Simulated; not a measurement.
## Be2B

Level of theory: DFT, PBEsol, scalar-relativistic, no spin polarisation; plane waves to 420 eV with PAW datasets, 12×12×12 k-mesh, Gaussian smearing of 0.05 eV; PAW files: the program's generated set soft_2.

```
Be B
1.0
     0.00000    2.27689    2.27689
     2.27689    0.00000    2.27689
     2.27689    2.27689    0.00000
Be B
2 1
Direct
  0.25000 0.25000 0.25000
  0.75000 0.75000 0.75000
  0.00000 0.00000 0.00000
```

The chain of runs began from a cell as deposited in COD, expanded in volume.

The cell has space group Fm-3m (read at 0.01 Å). In it the stress is -0.06, -0.06, -0.06, 0.00, 0.00, 0.00 GPa and the largest force component 0.000 eV/Å. Each change below starts from this cell, without further relaxation. Stress is in GPa, positive in compression, in the order xx, yy, zz, yz, xz, xy; energies are counted from the cell above and are free energies with the smearing's entropy, which match forces and stress in a metal.

**Question.** What happens when atom 1 (Be) is moved by 0.02 Å along x?

**Answer.** The energy changes by 1.5 meV per cell, and the force on it along the shift is -0.152 eV/Å (−F/u = 7.62 eV/Å²). Stress: 0.05, -0.08, -0.08, -0.51, 0.00, 0.00.
```
atom  Fx (eV/Å)     Fy     Fz
 Be1     -0.152  0.000  0.000
 Be2      0.026  0.000  0.000
  B3      0.126  0.000  0.000
```
In a harmonic crystal the energy would rise by −½F·u = ½ × 7.62 × 0.02² eV = 1.5 meV, which matches.

**Question.** What stress follows from an engineering strain of -1 % in yz, atoms carried along?

**Answer.** 0.00, -0.07, -0.07, 1.63, 0.00, 0.00 GPa; the energy changes by 1.2 meV per cell.
```
atom  Fx (eV/Å)     Fy     Fz
 Be1      0.037  0.000  0.000
 Be2     -0.037  0.000  0.000
  B3      0.000  0.000  0.000
```
The change of the stress over the strain gives a clamped-atom stiffness of about 163 GPa for this component.
In a harmonic crystal the energy would rise by V(½Cε² − σ₀ε), with σ₀ the stress of the unstrained cell, = 1.2 meV, which matches.

The cell is a metal with an odd number of electrons, and spin polarisation wasn't tried. The relaxed cell is 7 % smaller in volume than the cell of this structure in the Crystallography Open Database (8.49 Å³/atom, 1963).

Run times: 3 timed runs behind this (PBEsol single point; inputs of 3 atoms) took 1.7 to 3.6 s of wall time each, on 4 threads of Arm Neoverse N1. Launch command: `dft run input.yaml --threads 4 --pin off --max-ram 4096MiB --backend cpu --events-out ev --progress --plain --runs-dir out`. The hosts were shared, so the times are rough. The program was a development build.
